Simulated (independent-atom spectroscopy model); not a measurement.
Neutron scattering length density of Ga₄GeO₈

Material: Ga₄GeO₈, density 5.651 g/cm³ (from a cell in the Crystallography Open Database). Calculated from tabulated bound coherent scattering lengths (real part) and cross sections, with absorption scaled as 1/v; nuclear scattering only.

Wavelength 4.75 Å.

| Quantity | Value |
| --- | --- |
| Scattering length density | 5.95 × 10⁻⁶ Å⁻² |
| Critical q | 0.0173 Å⁻¹ |
| Absorption coefficient | 0.248 cm⁻¹ |
| Incoherent coefficient | 0.00582 cm⁻¹ |
| N × coherent cross section (no crystal structure) | 0.490 cm⁻¹ |
| 1/e length, absorption and incoherent | 39.5 mm |
| X-ray scattering length density at Cu Kα (rₑNΣf₁, Henke) | 42.8 × 10⁻⁶ Å⁻² |
